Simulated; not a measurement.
Input and command of a calculation (plane waves; scalar-relativistic PAW potentials unless the input names others):

```yaml
crystal:
  lattice:
    - [5.1928811665, -0.0321468431, -0.1122807696]
    - [-2.624280566, 4.4657412669, 0.1431557659]
    - [-0.1228485574, 0.109933505, 5.1264508708]
  atoms:
    - { symbol: Si, position: [-0.0289941768, 0.4647280487, 0.3297151855] }
    - { symbol: Si, position: [0.5317850912, 0.5129933396, 0.6510151878] }
    - { symbol: Si, position: [0.4971268693, -0.0019232331, -0.0059534094] }
    - { symbol: O, position: [0.5809786424, 0.7971522368, 0.824126528] }
    - { symbol: O, position: [0.789885688, 0.5997223691, 0.5225059151] }
    - { symbol: O, position: [0.7964668679, 0.2290837656, 0.1662384946] }
    - { symbol: O, position: [0.4210320039, 0.2144089088, 0.8345683679] }
    - { symbol: O, position: [0.2117936764, 0.4007173516, 0.517414736] }
    - { symbol: O, position: [0.1999253377, 0.7831172128, 0.1603689944] }
basis:
  ecutwfc: 420
kpoints:
  mp_grid: { grid: [6, 6, 4] }
hamiltonian:
  xc: pbesol
scf:
  occupations: { method: tetrahedron }
output:
  forces: true
  eigenvalues: true
  stress: true
```

```bash
dft run input.yaml --threads 2 --pin off --max-ram 5120MiB --backend cpu --events-out ev --progress --plain --runs-dir out
```

Abridged log:
```
Warning: output.forces, output.stress, relax.cell or npt_langevin: where a Kohn–Sham band that disperses or a degenerate level is filled in part under the method tetrahedron, the forces or the stress that this run publishes need not agree with its energy (scf.occupations.method in the input reference, under Limitations); prefer a smearing scheme for the forces or the stress
Pseudopotentials: kind: paw
Pseudopotential: Si, paw, valence charge 4, recommended cutoff 420 eV (normal)
Pseudopotential: O, paw, valence charge 6, recommended cutoff 420 eV (normal)
Functional definition: PBEsol
Crystal: 9 atoms, lattice volume = 118.340 Å³
Basis set: ecut = 420 eV, 2305 PW (Γ), exchange–correlation on 72×72×72 points (8 copies of the dense FFT grid, shifted against one another)
Bands: 33, of which v1, the nominal top of the filled ones, is band 24 counted from 1 (23 counted from 0)
Symmetry: 1 space group operations
Space group: P1 (ITA 1), of the structure as read, at distance tolerance 4.9e-5 Å
k-points: 76 of 144 (time reversal used)
Initial density: superposition of atomic densities (neutral atoms: chi_scale 0, normalization atom), corrected by the library's trained network
Initial wavefunctions: pseudopotential atomic-orbital guess
Functional: x = pbesol(κ = 0.804, μ = 0.12345679), c = pbesol(β = 0.046)
SCF iter   1: F=—  HF=-5235.861416 eV  |F-HF|=—  |Δ(HF+E_count)|=         —  Δρ=1.16e-2  dr2=1.20e-1  ethr=1.77e-3  ⟨swp⟩=7.1  Hψ=13506  notcnv=0
SCF iter   2: F=—  HF=-5235.829708 eV  |F-HF|=—  |Δ(HF+E_count)|=   3.17e-2  Δρ=1.72e-3  dr2=1.28e-3  ethr=2.49e-4  ⟨swp⟩=2.5  Hψ=4972  notcnv=0  defer=198
SCF iter   3: F=—  HF=-5235.830141 eV  |F-HF|=—  |Δ(HF+E_count)|=   4.33e-4  Δρ=8.46e-4  dr2=4.35e-4  ethr=2.67e-6  ⟨swp⟩=3.2  Hψ=4522  notcnv=0  defer=198
SCF iter   4: F=—  HF=-5235.830385 eV  |F-HF|=—  |Δ(HF+E_count)|=   2.44e-4  Δρ=4.93e-4  dr2=1.81e-4  ethr=9.06e-7  ⟨swp⟩=3.2  Hψ=4475  notcnv=0  defer=198
SCF iter   5: F=—  HF=-5235.830385 eV  |F-HF|=—  |Δ(HF+E_count)|=   4.06e-7  Δρ=8.78e-5  dr2=7.69e-6  ethr=3.76e-7  ⟨swp⟩=2.2  Hψ=4047  notcnv=0  defer=198
SCF iter   6: F=—  HF=-5235.830369 eV  |F-HF|=—  |Δ(HF+E_count)|=   1.55e-5  Δρ=1.85e-5  dr2=5.21e-7  ethr=1.60e-8  ⟨swp⟩=3.1  Hψ=4662  notcnv=0  defer=198
SCF iter   7: F=-5235.830370 eV  HF=-5235.830370 eV  |F-HF|=9.60e-9  |Δ(HF+E_count)|=   6.93e-7  Δρ=7.28e-6  dr2=5.09e-8  ethr=2.08e-10  ⟨swp⟩=9.0  Hψ=11050  notcnv=0
SCF 1 converged in 7 iterations: F = -5235.830370 eV  dr2 = 5.09e-8
SCF converged after 7 iterations
Stability not checked: this state was not tested for a lower state beside it, because cold or Methfessel-Paxton smearing, or corrected tetrahedra, fill the levels in a way that the test cannot read (fill_not_monotonic; see scf.lower_state_search)
Free energy (F): -5235.830370 eV
Harris-Foulkes:  -5235.830370 eV  (|F-HF|=9.60e-9)
Internal energy: -5235.830370 eV  (E = F + TS)
E sigma→0 (E₀):  -5235.830370 eV
Fermi energy:    2.437642 eV
--- Forces (eV/Å), atoms counted from 1 ---
  atom   1  Si     4.75239472    12.83536093     9.25870750
  atom   2  Si   -14.35521779    -2.98779199     9.57080775
  atom   3  Si     0.79076604    -2.40010361    -0.03657899
  atom   4  O      0.15729935     0.50319341     0.46890071
  atom   5  O     15.70401253     2.82513113   -10.37541994
  atom   6  O     -3.00612320   -10.46072440    -7.02435918
  atom   7  O     -0.31423227     0.51611177    -0.23078857
  atom   8  O     -3.54865538    -0.01756395    -2.56517508
  atom   9  O     -0.18017143    -0.81343413     0.93392743
--- Stress (GPa, compression-positive) ---
       18.099193      11.594090      -2.594341
       11.594086      16.165154       2.625746
       -2.594344       2.625745      20.435129
  P = ⅓ Tr σ = 18.2332 GPa (182.332 kbar)
```

Apart from outputs and empty bands, the input differs from a reference run on usual settings in scf.occupations.method: "gaussian" → "tetrahedron"; scf.occupations.width: 0.05 → not typed. The reference, at the same geometry (not necessarily relaxed), gave pressure 18.23 GPa, largest force 19.033 eV/Å, gap on the mesh 5.00 eV. This run converged in 7 SCF iterations (reference: 7) with an energy at zero smearing within 0.01 meV/atom of the reference's, pressure 18.23 GPa, largest force 19.033 eV/Å, gap on the mesh 5.00 eV.

Time: 9.9 s on 2 threads of Intel(R) Xeon(R) CPU @ 2.60GHz (Ice Lake), on a shared host, peak memory 0.54 GiB.